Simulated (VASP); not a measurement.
Input of a VASP 6.6.1 run:

The input INCAR:

```
ALGO     = Normal         # electronic algorithm
EDIFF    = 1E-6           # SCF threshold, eV
EDIFFG   = -0.01          # ionic threshold
ENCUT    = 600            # plane-wave cutoff, eV
IBRION   = 2              # ionic algorithm
ISIF     = 3              # what is computed and relaxed
ISMEAR   = 1              # smearing method
LASPH    = T              # aspherical terms in the spheres
LCHARG   = F              # write CHGCAR
LMIXTAU  = T            
LREAL    = F              # projectors in reciprocal space
LWAVE    = F              # write WAVECAR
METAGGA  = R2SCAN         # meta-GGA
NELM     = 60             # most SCF steps
NSW      = 40             # ionic steps
PREC     = Accurate       # precision mode
SIGMA    = 0.1            # smearing width, eV
```

KPOINTS

```
k-points
0
Gamma
  7 7 7
```

The input POSCAR:

```
Ti3Sn
1.0
    4.1569288900      0.0000000000      0.0000000000
    0.0000000000      4.1569288900      0.0000000000
    0.0000000000      0.0000000000      4.1569288900
Sn Ti
1 3
Direct
    0.0000000000      0.0000000000      0.0000000000
    0.0000000000      0.5000000000      0.5000000000
    0.5000000000      0.0000000000      0.5000000000
    0.5000000000      0.5000000000      0.0000000000
```

Potentials or basis: VASP PAW PBE potentials, release 64 (Sn_d, Ti_sv).

The run is started by

```bash
$ cat potpaw_PBE.64/Sn_d/POTCAR potpaw_PBE.64/Ti_sv/POTCAR > POTCAR
$ mpirun -np 1 vasp_std > vasp.out
```

Task: Estimate the relaxed volume.

Result: 17.98 Å³/atom.

Task: Predict the band gap on the k mesh.

Result: None (metal or under the smearing width).

Task: Estimate the relaxed cell.

Result: a = 4.159 Å, b = 4.159 Å, c = 4.159 Å, α = 90.00°, β = 90.00°, γ = 90.00°.

Task: Estimate the space group after relaxing (to 0.05 Å).

Result: Pm-3m (No. 221).

Final structure:
```yaml
crystal:
  lattice:
    - [4.15885, 0.00000, 0.00000]
    - [0.00000, 4.15885, 0.00000]
    - [0.00000, 0.00000, 4.15885]
  atoms:
    - { symbol: Sn, position: [0.00000, 0.00000, 0.00000] }
    - { symbol: Ti, position: [0.00000, 0.50000, 0.50000] }
    - { symbol: Ti, position: [0.50000, 0.00000, 0.50000] }
    - { symbol: Ti, position: [0.50000, 0.50000, 0.00000] }
```

Caveat: the PAW data sets were made with another functional, which shifts forces and pressure a little.

The r2SCAN cell relaxation behind this (4 atoms in its input) took 6.8 min of wall time on one MPI rank of Intel Xeon Platinum 8488C (Sapphire Rapids). The host was shared with other jobs, which can slow a run.
